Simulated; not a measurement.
Cu3Pd under changes of volume

One of the cells (12.561 Å³/atom); the others are scaled copies at fixed shape and fractional positions:

```xyz
4
Lattice="3.6900 0.0000 0.0000 0.0000 3.6900 0.0000 0.0000 0.0000 3.6900" Properties=species:S:1:pos:R:3 pbc="T T T"
Pd    0.0000    0.0000    0.0000
Cu    1.8450    1.8450    0.0000
Cu    1.8450    0.0000    1.8450
Cu    0.0000    1.8450    1.8450
```

| Quantity | Value |
| --- | --- |
| Program | unnamed code |
| Functional | LDA |
| Potentials or basis | all-electron LAPW, scalar-relativistic |
| Cutoff | 269 eV (chosen from the basis error) |
| Basis error allowed | 0.002 eV/atom |
| k mesh | 7 × 7 × 7 |
| Occupations | fermi-dirac, width 0.05 eV |
| Spin | no spin polarisation |

| volume (Å³/atom) | energy over the lowest point (meV/atom) | pressure (GPa) |
| --- | --- | --- |
| 11.807 | 0.00 | -0.2 |
| 12.058 | 3.57 | -4.2 |
| 12.310 | 12.92 | -7.6 |
| 12.561 | ? | ? |
| 12.812 | 46.22 | -13.3 |
| 13.063 | 68.98 | -15.6 |
| 13.315 | 95.14 | -17.6 |

What does the run at 12.561 Å³/atom give?

Energy over the lowest point 27.35 meV/atom; pressure -10.6 GPa.

Worked out: A Birch-Murnaghan fit of order 3 (a polynomial in V^(-2/3)) to the other rows has its minimum at 11.79 Å³/atom, just outside them, with B0 = V·E''(V) = 200 GPa and B' = 5.3. It gives 27.37 meV/atom at 12.561 Å³/atom, against the run's 27.35, and -dE/dV = -10.7 GPa, against -10.6.

Energies are extrapolated to zero smearing.

Run times: 7 timed runs behind this (LDA single point; inputs of 4 atoms) took 9 to 10 s of wall time each (median 9.6 s), on 2 threads of Arm Neoverse V2. Launch command: `dft run input.yaml --threads 2 --pin off --max-ram 8192MiB --backend cpu --events-out ev --progress --plain --runs-dir out`. The hosts were shared with other jobs. The program was a development build.
